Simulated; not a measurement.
## Si (Fd-3m) under several functionals

Plane-wave DFT with scalar-relativistic PAW potentials. The same structure was relaxed (cell and atoms, symmetry kept) in separate runs at each level. No spin polarisation.

**Question.** How do the levels LDA, PBE, PBE+D3(BJ), PBEsol, r2SCAN compare?

**Answer.**
| level | cutoff (eV) | k mesh | V (Å³/atom) | a (Å) | gap (eV) | B0 (GPa) |
| --- | --- | --- | --- | --- | --- | --- |
| LDA | 420 | 12×12×12 | 19.705 | 5.402 | 0.44 | – |
| PBE+D3(BJ) | 420 | 10×10×10 | 19.913 | 5.421 | 0.57 | – |
| PBEsol | 420 | 12×12×12 | 20.053 | 5.434 | 0.46 | – |
| r2SCAN | 500 | 10×10×10 | 20.170 | 5.444 | 0.77 | 97 |
| PBE | 420 | 10×10×10 | 20.455 | 5.470 | 0.61 | 89 |

The usual order of volumes, LDA < PBEsol < PBE, holds here (19.705, 20.053, 20.455 Å³/atom). As a rule LDA overbinds; PBEsol, built on the gradient expansion of slowly varying densities, lies between LDA and PBE; PBE's stronger gradient term for exchange weakens bonds. Adding D3 to PBE changes the volume by -2.6 %; the term is attractive, so it pulls cells in. r2SCAN lies 1.4 % under PBE in volume. B0 goes from 96.9 to 88.6 GPa as the volume grows by 1.4 %; on one curve with B' = 4.2 the volume alone, B ∝ V^(−B'), would give 91.3 GPa, and the rest of the difference is the functional's own stiffness. Each gap belongs to its own cell, so it mixes the functional's effect with that of the volume; gaps are the least found on the k mesh or on a band path.

Time and hardware: 19 of the runs behind this (inputs of 2 atoms) took 0.83 to 9 s of wall time each (median 1.8 s), on one thread of various Arm Neoverse and Intel Xeon processors. For example: PBE single point (7 runs), 0.83 to 1.1 s each; PBE cell relaxation, 4 s; PBEsol cell relaxation, 6.5 s; r2SCAN cell relaxation, 9 s. This isn't a like-for-like benchmark. The hosts were shared, and the program was a development build.
